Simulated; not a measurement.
Crystal: CuO (Tenorite).

```
CELL_PARAMETERS angstrom
2.34185 -1.71130 0.00000
2.34185 1.71130 0.00000
-0.85003 0.00000 5.05787
ATOMIC_POSITIONS crystal
Cu 0.50000 0.00000 0.50000
Cu 0.00000 0.50000 0.00000
O 0.41840 0.58160 0.75000
O 0.58160 0.41840 0.25000
```

Base run:

```yaml
Program: an electronic-structure code
Functional: PBEsol
Potentials_or_basis: built-in PAW
Cutoff: "420 eV (not typed: the program's choice for these potentials)"
k_mesh: 10 × 10 × 5
Occupations: fermi-dirac, width 0.05 eV
Spin: no spin polarisation
Hubbard_terms: Cu d U = 5 eV
```

Its results: band gap on the k mesh none (metal or under the smearing width); pressure -0.3 GPa; largest force 0.237 eV/Å.

Problem. After a change of settings the same cell gave: band gap on the k mesh none (metal or under the smearing width); pressure -1.4 GPa; largest force 0.287 eV/Å. Which change was it?
A. hubbard terms from Cu d U = 5 eV to none; hubbard projectors from ortho-atomic (the default) to none
B. hubbard terms from Cu d U = 5 eV to Cu d U = 6 eV
C. hubbard terms from Cu d U = 5 eV to Cu d U = 3 eV

Solution. C.

Caveats: the run has no spin polarisation; U without spin polarisation on a metal has little footing; the PAW data sets come from PBE, with cores solved anew for the run's functional, which leaves a small shift of forces and pressure.

Wall-clock times with 4 atoms in the input: PBEsol band structure, 4.7 s; PBEsol+U band structure (7 runs), 5.9 to 6.8 s each. They ran on 2 threads of Intel Xeon 6975P-C (Granite Rapids). This isn't a like-for-like benchmark. The hosts were shared with other jobs. The program was a development build.
